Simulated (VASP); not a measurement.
Crystal: TiSe2.

```
Se Ti
1.0
     3.53600    0.00000    0.00000
    -1.76800    3.06227    0.00000
     0.00000    0.00000    6.00400
Se Ti
2 1
Direct
  0.66667 0.33333 0.74480
  0.33333 0.66667 0.25520
  0.00000 0.00000 0.00000
```

```yaml
Program: VASP 6.6.1
Task: relaxation of cell and atoms
Functional: PBE
Potentials_or_basis: VASP PAW PBE potentials, release 64 (Se_GW, Ti_sv_GW)
Cutoff: 680 eV
k_mesh: 9 × 9 × 5
Occupations: fermi-dirac, width 0.05 eV
Spin: no spin polarisation
```

At the start: pressure 1.3 GPa; volume 21.67 Å³/atom.

Task: Where does the relaxation end?

Result: Over 14 steps the energy falls by 7.0 meV/atom and the volume is 23.42 Å³/atom (+8.1 %); space group P-3m1 (No. 164, to 0.05 Å).

Step by step:
```csv
step,energy change (eV),largest force (eV/Å),pressure (GPa),volume (Å³)
1,0.0000,0.0802,1.35,65.01
2,-0.0025,0.2576,-0.98,66.74
3,-0.0050,0.1203,-0.06,66.01
4,-0.0071,0.1162,0.00,66.16
5,-0.0115,0.1064,0.18,66.59
6,-0.0140,0.0841,0.59,67.42
7,-0.0153,0.0954,0.41,67.78
8,-0.0179,0.1287,-0.11,68.89
9,-0.0171,0.1946,-1.01,71.13
10,-0.0186,0.1494,-0.44,69.70
11,-0.0207,0.0510,-0.08,69.95
12,-0.0210,0.0054,0.13,70.09
13,-0.0210,0.0087,0.13,70.09
14,-0.0211,0.0038,0.02,70.27
```

Final structure:
```xyz
3
Lattice="3.5392 0.0000 0.0000 -1.7696 3.0651 0.0000 0.0000 0.0000 6.4776" Properties=species:S:1:pos:R:3 pbc="T T T"
Se    1.7696    1.0217    4.9307
Se    0.0000    2.0434    1.5468
Ti    0.0000    0.0000    0.0000
```

Caveat: this functional lacks dispersion, which binds the layers, so the pressure and a relaxed spacing across them are unreliable.

Cost: the PBE cell relaxation behind this (3 atoms in its input) took 10 min of wall time on one MPI rank of Intel Xeon Platinum 8375C (Ice Lake). Launch command: `mpirun -np 1 vasp_std > vasp.out`. The host was shared with other jobs.
